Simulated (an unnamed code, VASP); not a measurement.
PtS: VASP beside the unnamed code

INCAR

```
SYSTEM = PtS
PREC = Accurate ; ENCUT = 600
EDIFF = 1E-6 ; ISMEAR = 0
SIGMA = 0.02 ; LREAL = .False.
LASPH = .True. ; NELM = 80
ALGO = Fast ; ISIF = 3
LWAVE = .False. ; LCHARG = .False.
GGA = PE ; IBRION = 2
NSW = 100 ; EDIFFG = -0.01
```

KPOINTS

```
Automatic mesh
0
Gamma
  10 10 6
  0 0 0
```

File POSCAR:

```
PtS
1.0
    3.4944617300      0.0000000000      0.0000000000
    0.0000000000      3.4944617300      0.0000000000
    0.0000000000      0.0000000000      6.1162938900
Pt S
2 2
Direct
    0.5000000000      0.0000000000      0.5000000000
    0.0000000000      0.5000000000      0.0000000000
    0.0000000000      0.0000000000      0.7500000000
    0.0000000000      0.0000000000      0.2500000000
```

Input for the unnamed code:

```yaml
crystal:
  lattice:
    - [3.49446173, 0.0, 0.0]
    - [0.0, 3.49446173, 0.0]
    - [0.0, 0.0, 6.11629389]
  atoms:
    - { symbol: Pt, position: [0.5, 0.0, 0.5] }
    - { symbol: Pt, position: [0.0, 0.5, 0.0] }
    - { symbol: S, position: [0.0, 0.0, 0.75] }
    - { symbol: S, position: [0.0, 0.0, 0.25] }
basis:
  ecutwfc: 420
kpoints:
  mp_grid: { grid: [10, 10, 6] }
hamiltonian:
  xc: pbe
scf:
  occupations: { method: gaussian, width: 0.02 }
output:
  forces: true
  stress: true
  eigenvalues: true
relax:
  adjacent_minimum: "off"
  f_tol: 0.01
  max_steps: 80
  cell: { stress_tol: 0.05 }
```

Alike in both runs: task relaxation of cell and atoms; functional PBE; k mesh 10 × 10 × 6; occupations gaussian, width 0.02 eV; no spin polarisation.

|  | VASP | unnamed code |
| --- | --- | --- |
| version | VASP 6.6.1 | unnamed code |
| potentials or method | VASP PAW PBE potentials, release 64 (Pt, S) | scalar-relativistic, plane waves, PAW |
| plane-wave cutoff (eV) | 600 | 420 |
| valence electrons in the cell | 32 | 48 |

|  | VASP | unnamed code | unnamed code less VASP |
| --- | --- | --- | --- |
| gap on the k mesh at the Fermi level, each at its own relaxed structure (eV) | 0.36 | 0.42 | +0.059 |
| relaxed volume (Å³/atom) | 19.02 | 19.06 | +0.036 |
| relaxed cell length with the largest relative difference (Å) | 3.529 | 3.532 | +0.0024 |
| energy change over the relaxation (meV/atom) | -3 | -3 | -0.5 |

The two sets of potentials don't hold the same shells in valence.

Caveats: spin-orbit coupling is left out, which moves the levels of the heavy elements. A k mesh can miss the band edges. Expect the measured gap to be larger: semilocal functionals such as PBE lack the derivative discontinuity.

How long it took:

|  | VASP | unnamed code |
| --- | --- | --- |
| wall time | not given | 70 s |
| run on | 1 core | 1 thread |
| processor | Intel Xeon Platinum 8488C (Sapphire Rapids) | Arm Neoverse N1 |
| launch command | `mpirun -np 1 vasp_std > vasp.out` | `dft run input.yaml --threads 1 --pin off --max-ram 2560MiB --backend cpu --events-out ev --progress --plain --runs-dir out` |

Each run was timed once on a host shared with other jobs, which can slow it. The unnamed code's time covers its whole relaxation, of 4 steps. The unnamed code was a development build.
